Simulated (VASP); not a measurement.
## AlAs: single point with PBE

AlAs:

```xyz
4
Lattice="4.0174 0.0000 0.0000 -2.0087 3.4792 0.0000 0.0000 0.0000 6.6054" Properties=species:S:1:pos:R:3 pbc="T T T"
Al    2.0087    1.1597    3.3066
Al    0.0000    2.3195    0.0039
As    2.0087    1.1597    5.7792
As    0.0000    2.3195    2.4765
```

Measurements of this composition are mostly on another form, of space group No. 216.

The cell isn't the ideal one: In replaced by Al, lengths x 0.952, strained and moved within the space group.

* Program: VASP 6.6.1
* Task: single point
* Functional: PBE
* Potentials or basis: VASP PAW PBE potentials, release 64 (Al, As)
* Cutoff: 520 eV
* k mesh: 9 × 9 × 4
* Occupations: gaussian, width 0.02 eV
* Spin: no spin polarisation
* Dipole correction: no
* Further INCAR settings: ALGO = Normal; EDIFF = 1e-06; NBANDS = 16

```
Pressure               : 1.4 GPa
Largest force          : 0.005 eV/Å
Band gap on the k mesh : 1.75 eV, direct
```

Forces in eV/Å, atoms in the order of the input:
```
Al   0.000  0.000 -0.005
Al   0.000  0.000 -0.005
As   0.000  0.000  0.005
As   0.000  0.000  0.005
```

Levels at points of the mesh, in eV from the valence-band top:
```tsv
k point	band 4	band 5	band 6	band 7	band 8	band 9	band 10	band 11	band 12	band 13
(0.00, 0.00, 0.00)	-0.96	-0.96	-0.13	0.00	0.00	1.75	1.93	3.96	3.96	4.39
(0.00, 0.00, 0.50)	-3.49	-0.53	-0.53	-0.53	-0.53	2.51	2.51	4.54	4.54	4.54
```

Run time: 54 s on 1 thread of Intel(R) Xeon(R) Platinum 8488C (Sapphire Rapids) (shared host), peak memory 0.21 GiB.

Caveat: an odd mesh through Γ misses points on the zone boundary, where band edges often lie.
